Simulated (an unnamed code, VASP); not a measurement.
# WSe2 in two plane-wave programs, part 2 of 2

One calculation is typed for both programs; each brings its own data sets. How far apart do they land? Of the first pair: The structure shown is the start of the unnamed-code relaxation below; VASP solves that cell, so the two are compared at the walk's first step.

VASP 6.6.1 and the unnamed code.

So far: Starting point; the unnamed code: relaxation, RPBE with D3(BJ); VASP: single point, RPBE with D3(BJ), start cell, pair 1.

## 4. Side by side

Known differences besides the potentials themselves: the data sets hold 138 valence electrons in the unnamed code (on its default PAW (the set named soft_2) files) and 54 in VASP; the cutoff is 420 eV in the unnamed code and 520 eV in VASP; the unnamed code makes its cores anew for this functional, VASP keeps those of its PBE data sets. Total energies have different zeros and are not compared.

Forces (eV/Å; atoms numbered as in POSCAR):

| atom | unnamed code x, y, z | VASP x, y, z |
| --- | --- | --- |
| Se1 | 0.000, 0.000, -0.653 | 0.000, 0.000, -0.707 |
| Se2 | 0.000, 0.000, 0.304 | 0.000, 0.000, 0.356 |
| Se3 | 0.000, 0.000, -0.322 | 0.000, 0.000, -0.374 |
| Se4 | 0.000, 0.000, 0.322 | 0.000, 0.000, 0.374 |
| Se5 | 0.000, 0.000, -0.304 | 0.000, 0.000, -0.356 |
| Se6 | 0.000, 0.000, 0.653 | 0.000, 0.000, 0.707 |
| W7 | 0.000, 0.000, -0.065 | 0.000, 0.000, -0.065 |
| W8 | 0.000, 0.000, 0.000 | 0.000, 0.000, 0.000 |
| W9 | 0.000, 0.000, 0.065 | 0.000, 0.000, 0.065 |

The forces differ by 25 meV/Å r.m.s., which is 10.4 % of the r.m.s. force of 0.239 eV/Å (both taken over all components). Where the cell holds vacuum, a pressure given here is an average over it and none of the material.

## 5. Other set-ups

Further runs change the set-up of one program: the unnamed code's method, potentials or start, or VASP's data sets, cutoff or form of LDA. The table gives that difference for each run.

| run | r.m.s. force difference (meV/Å) |
| --- | --- |
| as above | 25 |
| VASP with the data sets Se_sv_GW and W and a cutoff of 620 eV | 34 |

## 6. The unnamed code: relaxation, RPBE with D3(BJ)

This run makes the geometry at which the two programs are then compared.

The structure compared here is the end of the unnamed-code relaxation.

This is the run of step 2 again, met here at its other cell.

## 7. VASP: single point, RPBE with D3(BJ), cell relaxed in part, pair 2

The same cell, functional, mesh and smearing now go to VASP, with its own data sets.

File INCAR:

```
SYSTEM = WSe2
PREC = Accurate
ENCUT = 600
EDIFF = 1E-06
NELM = 120
ISMEAR = -1
SIGMA = 0.02
LREAL = .FALSE.
ALGO = Normal
GGA = RP
IVDW = 12
NBANDS = 36
LASPH = .TRUE.
LORBIT = 11
LWAVE = .FALSE.
LCHARG = .FALSE.
ISIF = 2
GGA_COMPAT = .FALSE.
EFERMI = MIDGAP
KPAR = 2
```

File POSCAR:

```
WSe2
1.0
    3.0709870970      0.0000000000      0.0000000000
   -1.5354935485      2.6595528407      0.0000000000
    0.0000000000      0.0000000000     32.3162600000
Se W
6 3
Direct
    0.6666666666      0.3333333334      0.7351763386
    0.6666666666      0.3333333334      0.6284297913
    0.3333333333      0.6666666667      0.5533244216
    0.3333333333      0.6666666667      0.4466755784
    0.6666666666      0.3333333334      0.3715702087
    0.6666666666      0.3333333334      0.2648236614
    0.3333333333      0.6666666667      0.6818694733
    0.6666666666      0.3333333334      0.5000000000
    0.3333333333      0.6666666667      0.3181305267
```

File KPOINTS:

```
Automatic mesh
0
Gamma
12 12 1
0 0 0
```

PAW data sets: Se and W (PBE family, release 64).

Started as:

```bash
mpirun -np 2 vasp_std
```

Numbers of over 12 decimals in the logs are rounded to 6 here.

What it wrote:

```text
[banner, memory and clock lines left out]
running    2 mpi-ranks, on    1 nodes
[...]
[... a notice as in an earlier step ...]

 LDA part: xc-table for (Slater+PW92), standard interpolation
 POSCAR, INCAR and KPOINTS ok, starting setup
[...]
entering main loop
       N       E                     dE             d eps       ncg     rms          rms(c)
DAV:   1     0.412488898708E+03    0.41249E+03   -0.23838E+04  1368   0.140E+03
DAV:   2    -0.180655067005E+02   -0.43055E+03   -0.41197E+03  1892   0.285E+02
DAV:   3    -0.586208537423E+02   -0.40555E+02   -0.39811E+02  1656   0.878E+01
DAV:   4    -0.600462536948E+02   -0.14254E+01   -0.14119E+01  1952   0.168E+01
[...]
DAV:  24    -0.578489589873E+02   -0.40526E-05   -0.12556E-07  1004   0.876E-04    0.333E-04
DAV:  25    -0.578489603538E+02   -0.13665E-05   -0.39523E-08   916   0.601E-04    0.247E-04
DAV:  26    -0.578489609490E+02   -0.59522E-06   -0.18772E-08   844   0.340E-04
   1 F= -.84139132E+02 E0= -.84139132E+02  d E =-.193410E-06
```

Hardware: 2 MPI ranks of AMD EPYC 9R45 (Zen 5), shared host.

From OUTCAR (step 7):

```text
 Edisp (eV)  -26.29017

  Total      -0.33212    -0.33212    -0.14287     0.00000     0.00000     0.00000
  in kB      -2.01606    -2.01606    -0.86723     0.00000     0.00000     0.00000
  external pressure =       -1.63 kB  Pullay stress =        0.00 kB

 POSITION                                       TOTAL-FORCE (eV/Angst)
 -----------------------------------------------------------------------------------
      1.53549      0.88652     23.75815        -0.000000      0.000000     -0.009682
      1.53549      0.88652     20.30850         0.000000      0.000000      0.001725
     -0.00000      1.77304     17.88138        -0.000000     -0.000000      0.000065
     -0.00000      1.77304     14.43488        -0.000000      0.000000     -0.000065
      1.53549      0.88652     12.00776         0.000000     -0.000000     -0.001725
      1.53549      0.88652      8.55811        -0.000000      0.000000      0.009682
     -0.00000      1.77304     22.03547        -0.000000      0.000000      0.002625
      1.53549      0.88652     16.15813        -0.000000      0.000000      0.000000
     -0.00000      1.77304     10.28079        -0.000000      0.000000     -0.002625
 -----------------------------------------------------------------------------------
    total drift:                                0.000001     -0.000000     -0.000000

  FREE ENERGIE OF THE ION-ELECTRON SYSTEM (eV)
  ---------------------------------------------------
  free  energy   TOTEN  =       -84.1391323668 eV

  energy  without entropy=      -84.1391321734  energy(sigma->0) =      -84.13913227

[... 1 part as in an earlier step ...]

[... 2 further parts left out ...]
[key lines of the parts left out:]
E-fermi :   2.8120
```

## 8. Comparison

What differs besides the data sets and the points named for the pairs above, as far as they apply: the data sets hold 138 valence electrons in the unnamed code (on its default PAW (the set named soft_2) files) and 54 in VASP; the cutoff is 420 eV in the unnamed code and 600 eV in VASP; the unnamed code's pressure holds a Pulay correction, VASP's none. Total energies have different zeros and are not compared.

Compared:

| quantity | unnamed code | VASP | difference |
| --- | --- | --- | --- |
| pressure (GPa) | -0.01 | -0.16 | +0.16 |
| gap on the k mesh (eV) | 0.455 | 0.455 | 0.000 |

The largest component of a force difference here is 9 meV/Å. A gap on the mesh is an upper bound, since the band edges may lie between its points; neither run holds spin-orbit coupling, which can move the band edges of a compound of W. Where the cell holds vacuum, a pressure given here is an average over it and none of the material.

## 9. Outcome

```json
{
  "r.m.s. force difference (single point, RPBE with D3(BJ), start cell, pair 1)": "10 % of the r.m.s. force",
  "difference in gap on the k mesh (single point, RPBE with D3(BJ), cell relaxed in part, pair 2)": "-3.4e-4 eV"
}
```

**Reading.** The r.m.s. force difference is 10 % of the r.m.s. force (single point, RPBE with D3(BJ), start cell, pair 1), beyond the 3 % picked in this series as the mark of a large difference. The data sets hold unlike numbers of valence electrons (138 in the unnamed code and 54 in VASP), so part of the differences may come from the potentials. Single point, RPBE with D3(BJ), start cell, pair 1, VASP with the data sets Se_sv_GW and W and a cutoff of 620 eV: r.m.s. force difference goes from 25 to 34 meV/Å. Such differences can come from data sets, numerical settings and the points named under the comparisons, not from the functional's error against experiment.

[Lines on the potential files, build, host, timing and source positions are cut from VASP's logs without a mark.]

[Logs are printed without paths, hosts, clocks, repeated set-up lines and the standing remarks that a program may print on its own settings, such as how far it seeks lower states.]

[Hosts, paths, dates, database ids (printed as entryN), source tags and the programs' standing remarks are cut or masked in the printed files.]

[VASP runs that did not converge can be left out without a line of their own.]
